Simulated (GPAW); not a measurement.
The system is SiO2.

```
Si O
1.0
     5.06052    0.00000    0.00000
    -2.53026    4.38254    0.00000
     0.00000    0.00000    5.54135
Si O
3 6
Direct
  0.50000 0.00000 0.00000
  0.50000 0.50000 0.66667
  0.00000 0.50000 0.33333
  0.20861 0.79139 0.16667
  0.20861 0.41721 0.50000
  0.41721 0.20861 0.83333
  0.79139 0.20861 0.16667
  0.79139 0.58279 0.50000
  0.58279 0.79139 0.83333
```

The cell comes from a database or a generator and needn't be the stable form of this composition.

* Program: GPAW 26.7.0
* Task: relaxation of cell and atoms
* Functional: OLYP
* Dispersion: D3
* Potentials or basis: PAW data sets generated in the run's folder for this functional
* Cutoff: 800 eV
* Basis: pw
* k mesh: 4 × 4 × 3
* Occupations: fermi-dirac, width 0.05 eV
* Spin: no spin polarisation

At the start: pressure 5.1 GPa; volume 13.66 Å³/atom.

Problem. Where does the relaxation end?

Solution. Over 5 steps the energy falls by 6.9 meV/atom and the volume is 13.94 Å³/atom (+2.1 %); space group P6_422 (No. 181, to 0.05 Å).

Step by step:
```tsv
step	energy change (eV)	largest force (eV/Å)	pressure (GPa)	volume (Å³)
1	0.0000	0.3689	5.06	122.90
2	-0.0181	0.2961	4.31	123.15
3	-0.0570	0.0482	0.90	124.39
4	-0.0575	0.0455	0.85	124.44
5	-0.0625	0.0132	0.00	125.45
```

Final structure:
```
Si O
1.0
     5.09387    0.00000    0.00000
    -2.54694    4.41142    0.00000
     0.00000    0.00000    5.58250
Si O
3 6
Cartesian
  2.5469 0.0000 0.0000
  1.2735 2.2057 3.7216
  -1.2735 2.2057 1.8609
  -0.9696 3.5009 0.9304
  0.0000 1.8210 2.7913
  1.5774 0.9105 4.6521
  3.5165 0.9105 0.9304
  2.5469 2.5904 2.7913
  0.9696 3.5009 4.6521
```

Caveat: the k mesh is coarse; the real-space grid changes only in steps as the cell moves.

Run time: the OLYP+D3 cell relaxation behind this (9 atoms in its input) took 4.3 min on one thread of Arm Neoverse V2. The host was shared, so the time is rough.
